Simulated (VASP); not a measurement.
Write the native input for VASP 6.6.1 that does the following.

```
Task                   : relaxation of cell and atoms
Functional             : PBEsol
Potentials or basis    : VASP PAW PBE potentials, release 64 (Al, Pt)
Cutoff                 : 600 eV
k mesh                 : 12 × 12 × 12
Occupations            : gaussian, width 0.1 eV
Spin                   : no spin polarisation
Dipole correction      : no
Further INCAR settings : ALGO = Fast; EDIFF = 1e-07; IBRION = 2; EDIFFG = -0.005; NSW = 100; ISIF = 3
```

The structure of AlPt3 lies in POSCAR:

```
AlPt3
1.0
    3.8899317400      0.0000000000      0.0000000000
    0.0000000000      3.8899317400      0.0000000000
    0.0000000000      0.0000000000      3.8899317400
Al Pt
1 3
Direct
    0.0000000000      0.0000000000      0.0000000000
    0.0000000000      0.5000000000      0.5000000000
    0.5000000000      0.5000000000      0.0000000000
    0.5000000000      0.0000000000      0.5000000000
```

The cell comes from a database or a generator and needn't be the stable form of this composition.

The input as run:

INCAR

```
SYSTEM = AlPt3
PREC = Accurate
ENCUT = 600
EDIFF = 1E-7
ISMEAR = 0
SIGMA = 0.1
LREAL = .FALSE.
LASPH = .TRUE.
NELM = 100
ALGO = Fast
ISIF = 3
LWAVE = .FALSE.
LCHARG = .FALSE.
GGA = PS
IBRION = 2
NSW = 100
EDIFFG = -0.005
```

KPOINTS

```
regular mesh
0
G
  12 12 12
  0 0 0
```

Potentials or basis: VASP PAW PBE potentials, release 64 (Al, Pt).

Command:

```sh
$ cat potpaw_PBE.64/Al/POTCAR potpaw_PBE.64/Pt/POTCAR > POTCAR
$ mpirun -np 1 vasp_std > vasp.out
```

Results of the run:

```json
{
  "Relaxed volume": "14.52 Å³/atom",
  "Relaxed cell": "a = 3.873 Å, b = 3.873 Å, c = 3.873 Å, α = 90.00°, β = 90.00°, γ = 90.00°",
  "Space group after relaxing (to 0.05 Å)": "Pm-3m (No. 221)",
  "Energy gained by relaxing": "2.0 meV/atom",
  "Ionic steps": "3",
  "Pressure after relaxing": "0.0 GPa",
  "Band gap on the k mesh": "none (metal or under the smearing width)"
}
```

Caveat: the PAW data sets were made with another functional, which shifts forces and pressure a little.

Run time: 2.1 min on 1 thread of Intel(R) Xeon(R) 6975P-C (Granite Rapids), on a shared host, peak memory 0.27 GiB.
